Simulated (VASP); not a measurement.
Input of a VASP 6.6.1 run:

File INCAR:

```
SYSTEM = MgSb
  PREC = Accurate
  ENCUT = 600
  EDIFF = 1E-6
  ISMEAR = 0
  SIGMA = 0.1
  LREAL = .False.
  LASPH = .True.
  NELM = 100
  ALGO = Normal
  ISIF = 3
  LWAVE = .False.
  LCHARG = .False.
  GGA = PS
  IBRION = 2
  NSW = 70
  EDIFFG = -0.005
```

Contents of KPOINTS:

```
Automatic mesh
0
Gamma
  12 12 12
  0 0 0
```

File POSCAR:

```
MgSb
1.0
    0.0000000000      2.9717462872      2.9717462872
    2.9717462872      0.0000000000      2.9717462872
    2.9717462872      2.9717462872      0.0000000000
Mg Sb
1 1
Direct
    0.0000000000      0.0000000000      0.0000000000
    0.5000000000      0.5000000000      0.5000000000
```

Potentials or basis: VASP PAW PBE potentials, release 64 (Mg, Sb).

Run with:

```bash
$ cat potpaw_PBE.64/Mg/POTCAR potpaw_PBE.64/Sb/POTCAR > POTCAR
$ mpirun -np 1 vasp_std > vasp.out
```

Question: Estimate the relaxed volume.

Answer: 25.36 Å³/atom.

Question: Estimate the relaxed cell.

Answer: a = 4.155 Å, b = 4.155 Å, c = 4.155 Å, α = 60.00°, β = 60.00°, γ = 60.00°.

Question: Estimate the space group after relaxing (to 0.05 Å).

Answer: Fm-3m (No. 225).

Step by step:
```
step  energy change (eV)  largest force (eV/Å)  pressure (GPa)  volume (Å³)
   1              0.0000                0.0000           -1.57        52.49
   2             -0.0088                0.0000            0.16        50.56
   3             -0.0089                0.0000            0.00        50.72
```

Caveat: the PAW data sets were made with another functional, which shifts forces and pressure a little. Spin-orbit coupling is left out, which matters for the levels of Sb.

Cost: the PBEsol cell relaxation behind this (2 atoms in its input) took 25 s (wall time) on one MPI rank of Intel Xeon 6975P-C (Granite Rapids). The host was shared with other jobs, which can slow a run.
